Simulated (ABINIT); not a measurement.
# EuS (Fm-3m) in ABINIT: notebook, part 2 of 2

ABINIT 10.8.3 (patched build). The steps go on from the part before.

## 5. Single point, PBE, collinear spin, ferromagnetic start

Input file run.abi:

```
pp_dirpath "./"
pseudos "Eu.GGA_PBE-JTH.xml, S.GGA_PBE-JTH.xml"

acell 4.2122350955 4.2122350955 4.2122350955 Angstrom
rprim
     0.0000000000     0.7071067812     0.7071067812
     0.7071067812     0.0000000000     0.7071067812
     0.7071067812     0.7071067812     0.0000000000
ntypat 2
znucl 63 16
natom 2
typat 1 2
xred
     0.0000000000     0.0000000000     0.0000000000
     0.5000000000     0.5000000000     0.5000000000

ecut 680.284656 eV
pawecutdg 47.0

kptopt 1
ngkpt 6 6 6
nshiftk 1
shiftk 0.0 0.0 0.0

ixc 11

nband 21
occopt 3
tsmear 0.05 eV

nsppol 2
spinat
     0.0000000000     0.0000000000     7.0000000000
     0.0000000000     0.0000000000     0.0000000000

nstep 100
tolvrs 1.0e-9

iomode 3
prtwf 0
prtden 0
prteig 0
prtebands 0
enunit 1
prtvol 2
```

Potentials or basis: JTH PAW PBE v2.0.

Started as:

```bash
$ abinit run.abi > log 2>&1
```

run.abo:

```text
.Version 10.8.3 of ABINIT
 Symmetries : space group Fm -3 m (#225); Bravais cF (face-center cubic)
================================================================================
 Values of the parameters that define the memory need of the present run
     intxc =       0    ionmov =       0      iscf =      17    lmnmax =      32
     lnmax =       8     mgfft =      36  mpssoang =       4    mqgrid =    3001
     natom =       2  nloc_mem =       2    nspden =       2   nspinor =       1
    nsppol =       2      nsym =      48    n1xccc =       1    ntypat =       2
    occopt =       3   xclevel =       2
       mpw =        2158          nfft =       46656          nkpt =          16
 PAW method is used; the additional fine FFT grid is defined by:
   mgfftf=        50    nfftf =    125000
================================================================================
================================================================================

--------------------------------------------------------------------------------
------------- Echo of variables that govern the present computation ------------
--------------------------------------------------------------------------------
 -outvars: echo values of preprocessed input variables --------
            acell      7.9599707084E+00  7.9599707084E+00  7.9599707084E+00 Bohr
              amu      1.51965000E+02  3.20660000E+01
             ecut      2.50000000E+01 Hartree
           enunit           1
              ixc          11
         kptrlatt        6    0    0      0    6    0      0    0    6
          kptrlen      4.77598243E+01
            natom           2
            nband          21
            ngfft          36      36      36
          ngfftdg          50      50      50
             nkpt          16
           nspden           2
           nsppol           2
            nstep         100
             nsym          48
           ntypat           2
           occopt           3
        pawecutdg      4.70000000E+01 Hartree
         pawxcdev           0
           prtden           0
        prtebands           0
           prteig           0
           prtvol           2
            prtwf           0
            rprim      0.0000000000E+00  7.0710678120E-01  7.0710678120E-01
                       7.0710678120E-01  0.0000000000E+00  7.0710678120E-01
                       7.0710678120E-01  7.0710678120E-01  0.0000000000E+00
          spgroup         225
           spinat      0.0000000000E+00  0.0000000000E+00  7.0000000000E+00
[... 484 lines left out ...]
)     Minimum=   -1.2335E-02  at reduced coord.    0.1000    0.1000    0.1000
)Next minimum=   -1.2335E-02  at reduced coord.    0.7000    0.1000    0.1000
   Integrated=    1.1772E+00
 Relative magnetization (=zeta, between -1 and 1)
)     Maximum=    2.0206E-01  at reduced coord.    0.0000    0.2400    0.7600
)Next maximum=    2.0206E-01  at reduced coord.    0.2400    0.0000    0.7600
)     Minimum=   -1.2837E-01  at reduced coord.    0.1200    0.1000    0.1000
)Next minimum=   -1.2837E-01  at reduced coord.    0.6800    0.1000    0.1000

--- !EnergyTerms
iteration_state     : {dtset: 1, }
comment             : Components of total free energy in Hartree
kinetic             :  1.58073384831088E+01
hartree             :  2.62876058329544E+01
xc                  : -9.44078057069962E+00
Ewald energy        : -7.60580391875443E+01
psp_core            :  5.42000272920267E+00
local_psp           : -6.03094832759710E+01
PAW spherical_terms : -8.42557089560377E+00
internal            : -1.06718926884553E+02
'-kT*entropy'       : -5.30158230444882E-03
total_energy        : -1.06724228466857E+02
total_energy_eV     : -2.90411420261597E+03
...

--- !EnergyTermsDC
iteration_state     : {dtset: 1, }
comment             : '"Double-counting" decomposition of free energy'
band_energy         : -5.65803561097868E+00
Ewald energy        : -7.60580391875443E+01
psp_core            :  5.42000272920267E+00
xc_dc               : -2.44538211148780E+01
PAW spherical_terms : -5.96903256828182E+00
internal            : -1.06718925752480E+02
'-kT*entropy'       : -5.30158230444882E-03
total_energy_dc     : -1.06724227334785E+02
total_energy_dc_eV  : -2.90411417181071E+03
...

--- !EnergyTermsWithPAWCore
iteration_state     : {dtset: 1, }
comment             : 'Components of total free energy, including PAW core contributions'
Total energy        : -1.12435917591564E+04
Total energy DC     : -1.12435917580243E+04
Total energy (eV)   : -3.05953718150534E+05
Total energy DC (eV): -3.05953718119729E+05
...

 Cartesian components of stress tensor (hartree/bohr^3)
  sigma(1 1)=  2.44515069E-04  sigma(3 2)=  0.00000000E+00
  sigma(2 2)=  2.44515069E-04  sigma(3 1)=  0.00000000E+00
  sigma(3 3)=  2.44515069E-04  sigma(2 1)=  0.00000000E+00

-Cartesian components of stress tensor (GPa)         [Pressure= -7.1939E+00 GPa]
- sigma(1 1)=  7.19388171E+00  sigma(3 2)=  0.00000000E+00
- sigma(2 2)=  7.19388171E+00  sigma(3 1)=  0.00000000E+00
- sigma(3 3)=  7.19388171E+00  sigma(2 1)=  0.00000000E+00

== END DATASET(S) ==============================================================
================================================================================

 -outvars: echo values of variables after computation  --------
            acell      7.9599707084E+00  7.9599707084E+00  7.9599707084E+00 Bohr
           etotal     -1.0672422733E+02
            fcart     -0.0000000000E+00 -0.0000000000E+00 -0.0000000000E+00
                      -0.0000000000E+00 -0.0000000000E+00 -0.0000000000E+00
            rprim      0.0000000000E+00  7.0710678120E-01  7.0710678120E-01
                       7.0710678120E-01  0.0000000000E+00  7.0710678120E-01
                       7.0710678120E-01  7.0710678120E-01  0.0000000000E+00
           strten      2.4451506946E-04  2.4451506946E-04  2.4451506946E-04
                       0.0000000000E+00  0.0000000000E+00  0.0000000000E+00
           xangst      0.0000000000E+00  0.0000000000E+00  0.0000000000E+00
                       2.9785000000E+00  2.9785000000E+00  2.9785000000E+00
             xred      0.0000000000E+00  0.0000000000E+00  0.0000000000E+00
                       5.0000000000E-01  5.0000000000E-01  5.0000000000E-01
 Calculation completed.
```

Results:

| Quantity | Value |
| --- | --- |
| Free energy | -2904.1142 eV |
| Pressure | -7.2 GPa |
| Band gap on the k mesh | none (metal or under the smearing width) |
| Net moment | 1.18 μB per cell |
| Site moments | Eu +1.15; S -0.01 μB |
| Valence electrons inside the program's atomic spheres | Eu 14.46; S 3.57 |

Caveat: spin-orbit coupling is left out, which moves the levels of the heavy elements; the moment fell far below its start of 7 μB, so a state of higher moment may lie lower in energy; a cell with one magnetic atom can't hold antiferromagnetic order, which such compounds often take; without U or exact exchange the f levels are misplaced, which can close gaps and shift moments and volumes. The state reached can hang on the start; a lower one may exist.

## 6. The runs side by side

```tsv
level	potentials or basis	k mesh	mesh quality	gap on the mesh (eV)	pressure (GPa)	moment (μB)
LDA	JTH PAW LDA v2.0	6 × 6 × 6	not flagged	none	-13.1	0.14
PBEsol	JTH PAW PBE v2.0	5 × 5 × 5	coarse	none	-8.8	1.30
PBEsol	JTH PAW PBE v2.0	3 × 3 × 3	coarse	none	-10.1	0.48
PBE	JTH PAW PBE v2.0	6 × 6 × 6	not flagged	none	-7.2	1.18
```

Alike in all rows: task single point; spin collinear, ferromagnetic start; cell as given; cutoff (eV) 680; smearing fermi-dirac 0.05 eV.

Caveats: some runs use coarse meshes; spin-orbit coupling is left out, which moves the levels of the heavy elements; the moment fell far below its start of 7 μB, so a state of higher moment may lie lower in energy; without U or exact exchange the f levels are misplaced, which can close gaps and shift moments and volumes; a cell with one magnetic atom can't hold antiferromagnetic order, which such compounds often take (some runs); the PAW data sets were made with another functional, which shifts forces and pressure a little (some runs).

Total energies depend on the potentials used, so only differences within one code and one set of settings carry meaning.

## 7. Comparison with measurements

Step 2. A measured gap of EuS is 1.72 eV (optical; 300 K; powder; “Crystal-field mediated electronic transitions of EuS up to 35 GPa”, 2022, pmc:8786971); the calculated 0.00 eV misses it by -1.72 eV. So large a miss can be the level of theory's own, or it may mean another phase, state or a wrong row. Spin-orbit coupling on Eu is left out. The value is that of LDA on a finite k mesh, which can miss the band edges, without temperature or zero-point motion. Semilocal functionals fall short of measured gaps as a rule. The run's magnetic order (collinear spin, ferromagnetic start) needn't be the measured crystal's.

Step 5. Against the measured gap of EuS, 1.72 eV (optical; 300 K; powder; “Crystal-field mediated electronic transitions of EuS up to 35 GPa”, 2022, pmc:8786971), the calculated 0.00 eV is off by -1.72 eV. So large a miss can be the level of theory's own, or it may mean another phase, state or a wrong row. Spin-orbit coupling on Eu is left out. The value is that of PBE on a finite k mesh, which can miss the band edges, without temperature or zero-point motion. Semilocal functionals fall short of measured gaps as a rule. The run's magnetic order (collinear spin, ferromagnetic start) needn't be the measured crystal's.
